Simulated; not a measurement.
## How BaCd stores the work of compression

Computed with DFT PBE, scalar-relativistic, plane waves, PAW. Settings: 420 eV cutoff, 10×10×10 k-mesh, Gaussian smearing of 0.10 eV, no spin polarisation.

Starting point, cell and atoms relaxed:

```xyz
2
Lattice="4.2645 0.0000 0.0000 0.0000 4.2645 0.0000 0.0000 0.0000 4.2645" Properties=species:S:1:pos:R:3 pbc="T T T"
Ba    0.0000    0.0000    0.0000
Cd    2.1322    2.1322    2.1322
```

Cell and atoms were relaxed at each target pressure within the start's symmetry (Pm-3m), at zero temperature; other phases can be more stable under pressure. H = E + PV with P the target; E is the free energy at the smearing used, whose derivative the pressure is, per atom and counted from zero pressure. The mesh named is that at zero pressure; some other pressures ran on another.

```csv
P (GPa),V (Å³/atom),E − E0 (meV),H − H0 (meV)
0,38.776,0.0,0.0
2,35.529,19.4,463.0
5,32.559,82.9,1099.0
10,29.345,228.7,2060.3
20,25.642,563.8,3764.7
40,21.797,1255.9,6697.8
```

Question: Thermodynamics gives dH/dP = V along a relaxed path. Integrate V over P by the trapezoid rule and compare with the computed enthalpies.

Answer: With 1 eV/Å³ = 160.22 GPa, each step adds the mean volume times ΔP / 160.22:
```tsv
P (GPa)	∫V dP (meV)	H − H0 (meV)	difference (meV)
2	463.8	463.0	0.8
5	1101.2	1099.0	2.2
10	2067.2	2060.3	6.9
20	3783.2	3764.7	18.5
40	6744.1	6697.8	46.3
```

V(P) curves upward, so the trapezoid rule runs high; integrating a smooth curve through the same points puts that excess at about 47.3 meV at 40 GPa, against the 46.3 meV found.

Question: At 40 GPa, how much of the enthalpy change is stored energy and how much is the PV term?

Answer: E rises by 1256 meV/atom and PV is 40 × 21.797 / 160.22 = 5442 meV/atom, so PV makes 81 % of ΔH. So between rival structures at high pressure a small difference in volume can outweigh the difference in energy: 1 % of this volume is worth 54.4 meV/atom at this pressure.

Question: What bulk modulus do the lowest pressures give?

Answer: From the pressures that the runs reached, -1.99 GPa (44.222 Å³) and 2.07 GPa (35.529 Å³), B = −ΔP/Δln V = 4.06 / 0.2189 = 19 GPa, a mean over that range.

Time and hardware: 7 of the runs behind this (inputs of 2 atoms) took 9.2 to 18 s of wall time each (median 14 s), on 1 to 2 threads of Arm Neoverse V1 (where recorded). Of these: PBE cell relaxation, 11 s on 2 threads. Launch command of the longest: `dft run input.yaml --threads 1 --pin off --max-ram 1331MiB --backend cpu --events-out ev --progress --plain --runs-dir out`. Some hosts were shared, and the program was a development build.
